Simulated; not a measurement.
Nb₂O₅ (C2/m) from a database structure was put through the program (plane waves). The geometry is the r2SCAN minimum.

The cell:
```xyz
7
Lattice="6.4473 -1.9119 0.0077 6.4473 1.9119 0.0077 -0.0536 0.0000 3.9823" Properties=species:S:1:pos:R:3 pbc="T T T"
Nb   10.9575    0.0000    3.7305
Nb    1.8836    0.0000    0.2671
O    10.9500    0.0000    1.9561
O     1.8910    0.0000    2.0415
O     0.0000    0.0000    0.0000
O     8.8299    0.0000    0.0264
O     4.0112    0.0000    3.9712
```

What the program printed (shortened):
```
Pseudopotential: Nb, paw, valence charge 13, recommended cutoff 420 eV
Pseudopotential: O, paw, valence charge 6, recommended cutoff 420 eV
Crystal: 7 atoms, lattice volume = 98.178 Å³
Basis set: ecut = 420 eV, 1943 PW (Γ)
Bands: 35, of which v1, the nominal top of the filled ones, is band 28 counted from 1 (27 counted from 0)
Symmetry: 4 space group operations
k-points: 112 of 216 (irreducible under 1 space group operation, time reversal used)
SCF 1 converged in 11 iterations: F = -11948.012605 eV  dr2 = 1.01e-11
SCF 1 converged in 5 iterations: F = -11947.985538 eV  dr2 = 7.28e-8
Free energy (F): -11948.012605 eV
Fermi energy:    6.325293 eV
--- Per-component energies (eV) ---
  E_band       = -481.486876
  E_kinetic    = 1663.335742
  E_local      = -4731.704109
  E_nonlocal   = 469.522219
  E_hartree    = 1701.324982
  E_xc         = -719.323714
  E_vxc        = -895.270935
  E_paw        = -6934.193131
  E_vpaw       = -390.031957
  E_ewald      = -3396.986839
--- Dielectric response (ions clamped): 3 representative field directions + reference, inside a basis on a mesh of 512 k-points ---
  ε∞ (high-frequency dielectric tensor):
        5.061015     0.000000     0.183009
        0.000000     5.025488     0.000000
        0.183009     0.000000     5.130211
  Born effective charges Z* (e; rows j = field, columns β = displacement):
    site 0:
         7.00906    0.00000    0.35865
         0.00000    6.81132    0.00000
         0.35145    0.00000    6.90834
    site 1:
         7.00906    0.00000    0.35865
         0.00000    6.81132    0.00000
         0.35145    0.00000    6.90834
    site 2:
        -1.06586    0.00000   -0.19433
         0.00000   -1.06920    0.00000
        -0.05358    0.00000   -5.26326
    site 3:
        -1.06586    0.00000   -0.19433
         0.00000   -1.06920    0.00000
        -0.05358    0.00000   -5.26326
    site 4:
        -6.75662    0.00000   -0.94568
         0.00000   -0.83356    0.00000
        -0.87798    0.00000   -1.09989
    site 5:
        -2.56488    0.00000    0.30852
         0.00000   -5.32535    0.00000
         0.14112    0.00000   -1.09514
    site 6:
        -2.56488    0.00000    0.30852
         0.00000   -5.32535    0.00000
         0.14112    0.00000   -1.09514
  ε∞ is read to err by 1.6e-2, Z* by 2.6e-2 e
```

**Question.** Reconstruct the input.

**Answer.**
```yaml
crystal:
  # lattice and atoms as above
kpoints:
  mp_grid: { grid: [6, 6, 6] }
hamiltonian:
  xc: pbe
scf:
  occupations: { method: fixed }
dielectric: {}
```
A response with clamped ions alone is the dielectric block. The lines shown narrow the functional down without fixing it; this is the one that was run. Keys that aren't typed take their defaults; thresholds and the kind of smearing can't be read off these lines.

Command: `dft run input.yaml --threads 2 --pin off --max-ram 29491MiB --backend cpu --events-out ev --progress --plain --runs-dir out`.

**Question.** It ran on 2 threads of AMD EPYC 7R13 Processor (Zen 3), on a shared host. About how long did it take, and how much host memory at the peak?

**Answer.** About 3.1 min, with a peak of 2 GiB.

Calculated for a static, non-magnetic cell.
